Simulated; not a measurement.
**AlCuSe₂, a database entry at a rescaled volume**

```
Se Cu Al
1.0
     0.00000    5.58632    0.00000
     5.58632    0.00000    0.00000
     2.79316    2.79316   -5.43118
Se Cu Al
4 2 2
Cartesian
  4.2456 4.1897 -4.0734
  1.3966 4.1339 -1.3578
  6.9270 6.9829 -4.0734
  4.1897 1.4524 -1.3578
  0.0000 0.0000 0.0000
  2.7932 5.5863 -2.7156
  2.7932 2.7932 0.0000
  5.5863 2.7932 -2.7156
```

Method: PBE, no spin polarisation; PAW, plane waves to 420 eV, 5×5×5 Γ-centred mesh, fermi-dirac occupations (width 0.1 eV), atoms fixed.

**Question.** Describe some of the short contacts.

**Answer.** Se–Cu at 2.43 Å: least valence density 0.43 e/Å³ and ELF 0.24 there. Se–Al at 2.36 Å is left out, since its least density falls inside a PAW sphere. Both are smooth PAW fields, read partly inside the augmentation spheres.

**Question.** What is the formation energy?

**Answer.** -0.61 eV an atom against the elements' usual phases (free molecules for gases, crystals otherwise, with no correction for O₂ or N₂), so it is bound against them; other compounds may still compete. Relaxing would lower it.

**Question.** What does the stress say?

**Answer.** The pressure is 4.0 GPa (compression positive), so with the atoms held at these fractions the cell would first expand.

**Question.** Metal or insulator? Give the gap.

**Answer.** The gap is 1.21 eV, direct at the points sampled.

**Question.** Which orbitals make up the band edges?

**Answer.** Within 0.7 eV of the edges, the states project mainly on Cu d (56 %) and Se p (37 %) below the gap and on Cu s (24 %), Al s (23 %) and Se s (23 %) above it.

**Question.** Which atom feels the largest force, and which way?

**Answer.** The largest is on Se1 (and as large on other atoms): 0.57 eV/Å, components (-0.57, 0.00, 0.00). It makes 125° with the line to a nearest neighbour, Al7 at 2.36 Å.

**Question.** How is the charge shared?

**Answer.** Bader charges in e: Al +2.15, Cu +0.36, Se -1.25. In the mean Al gives up most and Se takes most.

Origin: a database entry at a rescaled volume.

Time and hardware: the run behind this (8 atoms in its input) took 93 s (wall time) on one thread (processor not recorded). The program was a development build.
